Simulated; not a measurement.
TaNO, one structure, two calculations

Cell: an entry of the Crystallography Open Database (COD) whose atoms were relaxed with PBE, the cell held.

Space group P2_1/c (No. 14); a = 4.9900, b = 5.0500, c = 5.2000 Å, β = 99.80°.

```
site  Wyckoff  site symmetry       x       y       z
  Ta       4e              1  0.2938  0.0456  0.2159
   N       4e              1  0.4428  0.7559  0.4798
   O       4e              1  0.0621  0.3258  0.3467
```

One atom of each set is listed.

First run. Method: Kohn–Sham DFT, PBE, plane waves and PAW, scalar-relativistic, 420 eV cutoff, Γ-centred 6×6×6 k-points, Fermi–Dirac smearing 0.02 eV.

| site | V_zz (10²¹ V/m²) | η |
| --- | --- | --- |
| Ta | -13.25 | 0.80 |
| N | 1.12 | 0.48 |
| O | -2.94 | 0.87 |

Second run. The same atoms and settings, except that spin–orbit coupling is included (fully relativistic PAW files).

**Question.** Given the first result, estimate the second.

**Answer.** 

| site | V_zz | η | change of V_zz |
| --- | --- | --- | --- |
| Ta | -13.33 | 0.80 | -0.08 |
| N | 1.11 | 0.49 | -0.01 |
| O | -2.98 | 0.87 | -0.04 |

The largest change of V_zz is on Ta, from -13.25 to -13.33. In per cent, |V_zz| changes by +1 on Ta, -1 on N, +1 on O (all sites that start above 0.5).

With these PAW files V_zz is typically within 2 to 3 % of all-electron values, but misses above 10 % occur on Ta.

Of two timed runs behind this (inputs of 12 atoms), the shorter needed 47 s of wall time and the longer 1.9 min, on 4 threads of Arm Neoverse V1 or Intel Xeon Platinum 8259CL (Skylake/Cascade Lake). Launch command: `dft run input.yaml --threads 4 --pin off --max-ram 8192MiB --backend cpu --events-out ev --progress --plain --runs-dir out`. The hosts were shared, so the times are rough. The program was a development build.
